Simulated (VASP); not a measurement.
## SiRu: single point with PBEsol

Crystal: SiRu.

```xyz
2
Lattice="2.9161 0.0000 0.0000 0.0000 2.9161 0.0000 0.0000 0.0000 2.9161" Properties=species:S:1:pos:R:3 pbc="T T T"
Si    1.4581    1.4581    1.4581
Ru   -0.3395    0.1129    0.1122
```

The cell comes from a database or a generator and needn't be the stable form of this composition.

The cell isn't the ideal one: one atom moved.

```json
{
  "Program": "VASP 6.6.1",
  "Task": "single point",
  "Functional": "PBEsol",
  "Potentials or basis": "VASP PAW PBE potentials, release 64 (Si, Ru_pv)",
  "Cutoff": "520 eV",
  "k mesh": "12 × 12 × 12",
  "Occupations": "gaussian, width 0.1 eV",
  "Spin": "no spin polarisation",
  "Dipole correction": "no",
  "Further INCAR settings": "ALGO = Fast; EDIFF = 1e-07; NBANDS = 16"
}
```

```yaml
Pressure: 12.3 GPa
Largest_force: 2.821 eV/Å
Band_gap_on_the_k_mesh: none (metal or under the smearing width)
```

Forces on the atoms (eV/Å):
```
Si  -2.335  1.122  1.116
Ru   2.335 -1.122 -1.116
```

Stress tensor (GPa, compression positive):
```
 8.50 -9.77 -9.71
-9.77 14.21  4.57
-9.71  4.57 14.23
```

Levels at points of the mesh, in eV from the Fermi level:
```tsv
k point	band 7	band 8	band 9	band 10	band 11	band 12
(0.00, 0.00, 0.00)	-1.63	-1.21	-1.10	2.87	2.88	3.28
(0.50, 0.00, 0.00)	-3.54	-3.45	-1.08	1.14	5.59	7.86
(0.00, 0.50, 0.00)	-3.90	-3.35	-0.88	0.87	4.64	7.92
(0.00, 0.00, 0.50)	-3.90	-3.35	-0.88	0.86	4.64	7.92
(0.50, 0.50, 0.00)	-3.61	-3.12	-2.58	0.42	2.86	4.30
(0.00, 0.50, 0.50)	-4.26	-2.26	-2.17	0.37	2.54	4.07
(0.50, 0.00, 0.50)	-3.61	-3.11	-2.58	0.42	2.86	4.30
(0.50, 0.50, 0.50)	-3.04	0.48	0.56	2.20	2.25	2.87
```

Wall time 2.1 min on 1 thread of Intel(R) Xeon(R) 6975P-C (Granite Rapids), with other jobs on the host, peak memory 0.42 GiB.

Caveat: the PAW data sets were made with another functional, which shifts forces and pressure a little.
